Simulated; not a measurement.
## Li$_{2}$S (Fm-3m), a sublattice moved along a line

Computed with DFT r2SCAN, scalar-relativistic, plane waves, PAW. Cutoff 500 eV, Γ-centred 8×8×8 k-points, Gaussian smearing of 0.05 eV. No spin polarisation. Energies are free energies at this smearing, counted from the undisturbed cell; pressure is positive in compression.

Reference structure (as given, not relaxed at this level; it stands at -0.4 GPa):

```yaml
crystal:
  lattice:
    - [0.00000, 2.85400, 2.85400]
    - [2.85400, 0.00000, 2.85400]
    - [2.85400, 2.85400, 0.00000]
  atoms:
    - { symbol: Li, position: [0.25000, 0.25000, 0.25000] }
    - { symbol: Li, position: [0.75000, 0.75000, 0.75000] }
    - { symbol: S, position: [0.00000, 0.00000, 0.00000] }
```

Every Li atom is moved by x along the Cartesian unit vector (-0.577, -0.577, -0.577); the cell and all other atoms stay fixed.

```
  x (Å)  ΔE (meV/cell)
-0.1000           19.3
-0.0500            4.8
 0.0000            0.0
 0.0125            0.3
 0.0250            1.2
 0.0375            2.7
 0.0625            7.5
 0.0750           10.8
 0.0875           14.7
```

**Question.** Predict the pressure (GPa) at each point.

**Answer.**
```
  x (Å) pressure (GPa)
-0.1000            -0.2
-0.0500            -0.3
 0.0000            -0.4
 0.0125            -0.4
 0.0250            -0.4
 0.0375            -0.4
 0.0625            -0.3
 0.0750            -0.3
 0.0875            -0.2
```

Run times: 9 of the runs behind this (r2SCAN single point; inputs of 3 atoms) needed 2.3 to 8.8 s of wall time each (median 6.5 s), on one thread of Arm Neoverse V2. Launch command: `dft run input.yaml --threads 1 --pin off --max-ram 2560MiB --backend cpu --events-out ev --progress --plain --runs-dir out`. The hosts were shared, and the program was a development build.
